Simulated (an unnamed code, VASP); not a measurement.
**LuH2 in VASP and in the unnamed code**

Contents of INCAR:

```
PREC = Accurate
ENCUT = 520
EDIFF = 1E-7
ISMEAR = -1
SIGMA = 0.05
LREAL = False
LASPH = True
NELM = 80
ALGO = Normal
ISIF = 2
LWAVE = False
LCHARG = False
GGA = PE
NBANDS = 20
```

Contents of KPOINTS:

```
Automatic mesh
0
Gamma
  9 9 9
```

POSCAR

```
LuH2
1.0
    0.0000000000      2.5496156397      2.5496156397
    2.5496156397      0.0000000000      2.5496156397
    2.5496156397      2.5496156397      0.0000000000
Lu H
1 2
Direct
    0.0000000000      0.0000000000      0.0000000000
    0.7500000000      0.7500000000      0.7500000000
    0.2500000000      0.2500000000      0.2500000000
```

The input input.yaml:

```yaml
crystal:
  lattice:
    - [0.0, 2.5496156397, 2.5496156397]
    - [2.5496156397, 0.0, 2.5496156397]
    - [2.5496156397, 2.5496156397, 0.0]
  atoms:
    - { symbol: Lu, position: [0.0, 0.0, 0.0] }
    - { symbol: H, position: [0.75, 0.75, 0.75] }
    - { symbol: H, position: [0.25, 0.25, 0.25] }
hamiltonian:
  xc: pbe
  pseudopotentials: { kind: paw }
kpoints:
  mp_grid: { grid: [9, 9, 9] }
scf:
  occupations: { method: fermi_dirac, width: 0.05 }
output:
  forces: true
  stress: true
  eigenvalues: true
  write_density: true
  write_potential: true
  elf: true
  volumetric_format: npy
```

Change from the starting cell: volume scaled by 1.04.

Alike in both runs: task single point; functional PBE; k mesh 9 × 9 × 9; occupations fermi-dirac, width 0.05 eV; no spin polarisation.

```csv
,VASP,unnamed code
version,VASP 6.6.1,unnamed code
potentials or method,"VASP PAW PBE potentials, release 64 (Lu, H)",unnamed-code PAW
plane-wave cutoff (eV),520,420
valence electrons in the cell,27,27
```

VASP gave:

| Quantity | Value |
| --- | --- |
| gap on the k mesh at the Fermi level (eV) | none |
| pressure (GPa) | -3.7 |

Problem. Estimate the unnamed code's values.

Solution. gap on the k mesh at the Fermi level (eV): none; pressure (GPa): -3.9.

A gap of «none» marks a metal or a gap that the smearing closes. The functional is the same, so the differences come from potentials, cutoffs and numerics.

The runs have no spin-orbit coupling, so splittings on Lu are missing.

How long it took:

- unnamed code: 4.3 s of wall time on 1 thread of an Intel Xeon at 2.3 GHz, started by `dft run input.yaml --threads 1 --pin off --max-ram 3584MiB --backend cpu --events-out ev --progress --plain --runs-dir out`.

Each time is that of a single run on a host shared with other jobs, which can slow it. A time includes anything else that the run computed. The unnamed code was a development build.
